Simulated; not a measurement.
Runs of the program on Al2O3. The structure is trigonal, space group R-3 (No. 148). The conventional cell has a = 4.798 Å, b = 4.798 Å, c = 13.388 Å, α = 90.00°, β = 90.00°, γ = 120.00°. Al (site symmetry 3) has 6 O at 1.83 to 2.00 Å as nearest neighbours. Around Al (site symmetry -3) lie 6 O at 1.92 Å. Al (site symmetry -3) has 6 O at 1.91 Å as nearest neighbours. O (site symmetry 1) is surrounded by 4 Al at 1.83 to 2.00 Å. Measurements of this composition are mostly on another form, of space group No. 167.

```tsv
task	level	cell	k mesh	cutoff (eV)	gap on the mesh (eV)	pressure (GPa)	relaxed volume (Å³/atom)	largest force (eV/Å)
single point	PBE	as given	9 × 9 × 9	420	6.06	8.0	-	0.25
single point	PBE	as given	7 × 7 × 7	500	6.07	8.0	-	0.25
relaxation of cell and atoms	PBE	relaxed	7 × 7 × 7	420	(c)	0.0	(a)	-
relaxation of cell and atoms	RPBE+D3(BJ)	relaxed	7 × 7 × 7	420	(b)	0.0	8.61	0.01
relaxation of cell and atoms	r2SCAN+rVV10	relaxed	7 × 7 × 7	500	6.90	0.0	8.87	0.01
```

Alike in all rows: potentials or basis built-in PAW; no spin polarisation; smearing fermi-dirac 0.05 eV.

Question: Fill in the values left out.

Answer: (a) 9.21; (b) 6.50; (c) 5.66.

Caveats: odd divisions of the mesh miss points on the zone boundary, where band edges often lie, so the gap on the mesh can be too wide; the plane-wave basis is chosen anew once the cell has moved, so the energies of steps on either side of that aren't comparable (some runs); the PAW data sets come from PBE, with cores solved anew for the run's functional, which leaves a small shift of forces and pressure (some runs).

A k mesh can miss the band edges.

Time and hardware: 5 timed runs behind this (inputs of 10 atoms) took 3.6 to 34 s of wall time each (median 19 s), on 4 threads of Arm Neoverse V2. Of these: PBE single point (2 runs), 3.6 to 4.3 s each; PBE cell relaxation, 19 s; RPBE+D3(BJ) cell relaxation, 19 s. Launch command: `dft run input.yaml --threads 4 --pin off --max-ram 11264MiB --backend cpu --events-out ev --progress --plain --runs-dir out`. This isn't a like-for-like benchmark. The hosts were shared, so the times are rough. The program was a development build.
